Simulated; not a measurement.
The system is YbB6.

```
Yb B
1.0
     4.14440    0.00000    0.00000
     0.00000    4.14440    0.00000
     0.00000    0.00000    4.14440
Yb B
1 6
Direct
  0.00000 0.00000 0.00000
  0.50000 0.50000 0.79300
  0.50000 0.50000 0.20700
  0.50000 0.79300 0.50000
  0.79300 0.50000 0.50000
  0.50000 0.20700 0.50000
  0.20700 0.50000 0.50000
```

Program: an electronic-structure code. Alike in all runs: task band structure; potentials or basis built-in PAW; spin collinear, ferromagnetic start; cell as given; smearing fermi-dirac 0.05 eV.

Problem. Order these runs on this cell by their pressure, lowest first.
A. level LDA; k mesh 7 × 7 × 7; cutoff (eV) 420
B. level r2SCAN; k mesh 5 × 5 × 5; cutoff (eV) 500
C. level BLYP; k mesh 5 × 5 × 5; cutoff (eV) 420

Solution. A (-7.4 GPa), B (-1.6 GPa), C (2.7 GPa).

Caveats: the PAW data sets come from PBE, with cores solved anew for the run's functional, which leaves a small shift of forces and pressure; the magnetic or orbital state may not be the lowest (some runs); the potentials were made for another functional, which shifts forces and pressure (some runs).

Not every run made on this cell is shown here.

Wall times with 7 atoms in the input: BLYP band structure, 3.9 s on 4 threads of Arm Neoverse V2; LDA band structure, 7.2 s on 4 threads of Arm Neoverse V2; r2SCAN band structure, 13 s on 4 threads of Arm Neoverse V1. The times give a sense of scale, and aren't a controlled comparison. The hosts were shared with other jobs. The program was a development build.
